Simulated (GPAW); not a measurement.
The system is AlIr.

```
Ir Al
1.0
     2.99455    0.00000    0.00000
     0.00000    2.99455    0.00000
     0.00000    0.00000    2.99455
Ir Al
1 1
Direct
  0.50000 0.50000 0.50000
  0.00000 0.00000 0.00000
```

The cell comes from a database or a generator and needn't be the stable form of this composition.

| Property | Result |
| --- | --- |
| Program | GPAW 26.7.0 |
| Task | single point |
| Functional | PBE |
| Potentials or basis | GPAW PAW data sets (gpaw-data 1.2.1) |
| Cutoff | 600 eV |
| Basis | pw |
| k mesh | 9 × 9 × 9 |
| Occupations | fermi-dirac, width 0.05 eV |
| Spin | no spin polarisation |

On this cell: pressure 5.5 GPa; largest force zero by symmetry; band gap on the k mesh none (metal or under the smearing width).

The same run follows on a disturbed copy (atoms moved at random, drawn with an rms of 0.05 Å):

```xyz
2
Lattice="2.9946 0.0000 0.0000 0.0000 2.9946 0.0000 0.0000 0.0000 2.9946" Properties=species:S:1:pos:R:3 pbc="T T T"
Ir    1.5367    1.5079    1.4555
Al    0.0409   -0.0012    0.0014
```

What does the disturbed cell give?

The energy (extrapolated to zero smearing) moves by +3.8 meV/atom; pressure 5.7 GPa; largest force 0.342 eV/Å; band gap on the k mesh none (metal or under the smearing width).

Forces in eV/Å, atoms in the order of the input:
```
Ir   0.012 -0.091  0.330
Al  -0.012  0.091 -0.330
```

Stress tensor (GPa, compression positive):
```
 5.76  0.00  0.01
 0.00  5.75 -0.11
 0.01 -0.11  5.65
```

Cost: of two timed runs behind this (PBE single point; inputs of 2 atoms), the shorter needed 12 s of wall time and the longer 99 s, on one thread of Arm Neoverse V2. The hosts were shared with other jobs.
